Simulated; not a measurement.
# All-electron card of BaGaGeH

```
Ba Ga Ge H
1.0
     4.37580    0.00000    0.00000
    -2.18790    3.78955    0.00000
     0.00000    0.00000    5.26870
Ba Ga Ge H
1 1 1 1
Cartesian
  0.0000 2.5264 0.0000
  0.0000 0.0000 2.9009
  2.1879 1.2632 2.3514
  0.0000 0.0000 4.6523
```

Atoms are numbered in the order listed.

The cell is COD entry 4124024, as deposited and not checked against the literature; nothing was relaxed.

No spin–orbit coupling, which matters for the heavy atoms here.

Methods: DFT, PBE, all-electron LAPW, scalar-relativistic; DFT, PBE, PAW with the program's default frozen-core files, scalar-relativistic; DFT, PBE, all-electron PAW with datasets made for the crystal, scalar-relativistic.

For LAPW: a Γ-centred 8×8×6 k mesh, Fermi–Dirac smearing of 0.02 eV, basis error target 1 meV/atom, no spin polarisation. PAW takes a cutoff of 420 eV at this cell. The crystal-made all-electron datasets (AE datasets) take a cutoff of 360 eV at this cell. The runs share mesh, smearing and spin set-up. Values come from LAPW unless marked.

Spin–orbit coupling is left out, which moves gradients at and beside heavy atoms by some per cent and at worst by a factor of two.

```json
{
  "Pressure at this cell": "-0.26 GPa",
  "Band gap": "0.05 eV, direct at A (0, 0, 0.5) (so small a gap may close at points that the mesh and path miss)",
  "Stress xx, yy, zz (compression positive)": "-0.23, -0.23, -0.31 GPa",
  "Largest force": "0.0006 Ry/bohr on Ge3",
  "Löwdin charges (with 0.30 e of the cell spilling out of the atomic basis, so their sizes and signs hang on that basis)": "Ba1 1.79, Ga2 -0.42, Ge3 -0.75, H4 -0.32 e",
  "Bader charges (from the PAW run)": "Ba1 +1.25, Ga2 +0.20, Ge3 -0.90, H4 -0.55 e",
  "Field gradients Vzz (crystal-made datasets)": "Ba1 4.72 (η = 0.00), Ga2 2.46 (η = 0.00), Ge3 -8.56 (η = 0.00), H4 0.35 (η = 0.00) in 10²¹ V/m²",
  "Volume per atom": "21.84 Å³"
}
```

Cost: 3 timed runs behind this (inputs of 4 atoms) needed 68 s to 3.8 min of wall time each, on one thread of Arm Neoverse V1. Launch command: `dft run input.yaml --threads 1 --pin off --max-ram 4096MiB --backend cpu --events-out ev --progress --plain --runs-dir out`. The hosts were shared, so the times are rough. The program was a development build.
